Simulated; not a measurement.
# Al2Ru: enthalpy against pressure

Al2Ru, I4/mmm, a = 3.150 Å, c = 8.474 Å. The structure is a Materials Project entry; whether it is the stable form wasn't checked. The program: PBE, PAW, 420 eV, Γ-centred 18×18×18 mesh on 3 atoms, Gaussian smearing 0.10 eV; no spin polarisation. Cell and atoms are relaxed at each pressure, and no other structure is tried, so the rows at high pressure may lie past a change of phase. y is the enthalpy over the state at zero pressure; there V0 = 14.012 Å³/atom. The pressures are the targets, met within 0.04 GPa.

| P (GPa) | y (eV/atom) |
| --- | --- |
| -1.0 | -0.0877 |
| 0.0 | 0.0000 |
| 1.0 | 0.0872 |
| 4.0 | 0.3458 |
| 12.0 | 1.0161 |
| 25.0 | 2.0553 |
| 50.0 | ? |
| 90.0 | 6.6655 |

Task: Fit y = c1 P + c2 P² + c3 P³ to the other rows, say what c1 and c2 mean, and predict the missing value.

Result: Least squares on the rows shown. y = 0.087247 P − 0.00022266 P² + 8.4607×10⁻⁷ P³. Since dH/dP = V, c1 is V0: 0.087247 eV/GPa × 160.2 = 13.977 Å³ against 14.012; c2 = −V0/(2B0) gives B0 = 196 GPa, where a Birch–Murnaghan fit to the volumes of the same runs (not shown) gives 168 GPa: a cubic over this range folds the higher terms into c2. Above P = −c2/(3 c3) = 88 GPa the cubic's slope, the volume, would rise with pressure, so the form fails there. At P = 50.0 the fit asked for gives 3.9115 eV/atom. The run gave 3.9240 eV/atom, so the fit is 0.0125 eV/atom too low, 0.19 % of the span of the series, against an rms of 0.0002 eV/atom on the fitted rows. With a term in P⁴ added, a fit to the same known rows predicts 3.9294 eV/atom, a smaller miss on the other side. Also, this row ran on the mesh 20×20×20, its neighbour on 18×18×18, which can shift it a little.

The mesh isn't the same in all rows (18×18×18, 20×20×20).

Time and hardware: 8 of the runs behind this (inputs of 3 atoms) took 65 s to 1.7 min of wall time each (median 72 s), on one thread of Arm Neoverse V2 (where recorded). For example: PBE cell relaxation, 65 s. Some hosts were shared, so the times are rough. The program was a development build.
